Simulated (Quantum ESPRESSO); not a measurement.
# SnAs under changes of volume

One of the cells (22.918 Å³/atom); the others are scaled copies at fixed shape and fractional positions:

```
Sn As
1.0
     0.00000    2.84050    2.84050
     2.84050    0.00000    2.84050
     2.84050    2.84050    0.00000
Sn As
1 1
Direct
  0.00000 0.00000 0.00000
  0.50000 0.50000 0.50000
```

- Program: Quantum ESPRESSO 7.5
- Functional: vdW-DF3-opt2
- Potentials or basis: PseudoDojo 0.4.1 SR PBE standard
- Cutoff: 1143 eV
- Density cutoff: 4572 eV
- k mesh: 8 × 8 × 8
- Occupations: fermi-dirac, width 0.05 eV
- Spin: no spin polarisation

```tsv
volume (Å³/atom)	energy over the lowest point (meV/atom)	pressure (GPa)
21.543	?	?
22.002	44.41	7.3
22.460	26.25	5.4
22.918	13.13	3.7
23.377	4.64	2.2
23.835	0.40	0.8
24.294	0.00	-0.5
```

What does the run at 21.543 Å³/atom give?

Energy over the lowest point 68.18 meV/atom; pressure 9.4 GPa.

Worked out: A Birch-Murnaghan fit of order 3 (a polynomial in V^(-2/3)) to the other rows has its minimum at 24.11 Å³/atom with B0 = V·E''(V) = 67 GPa and B' = 3.7. It gives 68.20 meV/atom at 21.543 Å³/atom, against the run's 68.18, and -dE/dV = 9.3 GPa, against 9.4.

Energies are extrapolated to zero smearing.

Caveats: the potentials were made for another functional, which shifts forces and pressure.

Run times: 7 timed runs behind this (vdW-DF3-opt2 single point; inputs of 2 atoms) took 72 to 73 s of wall time each (median 72 s), on one thread of AMD EPYC 9B45 (Zen 5). Launch command: `OMP_NUM_THREADS=1 pw.x -in pw.in > pw.out`. The hosts were shared, so the times are rough.
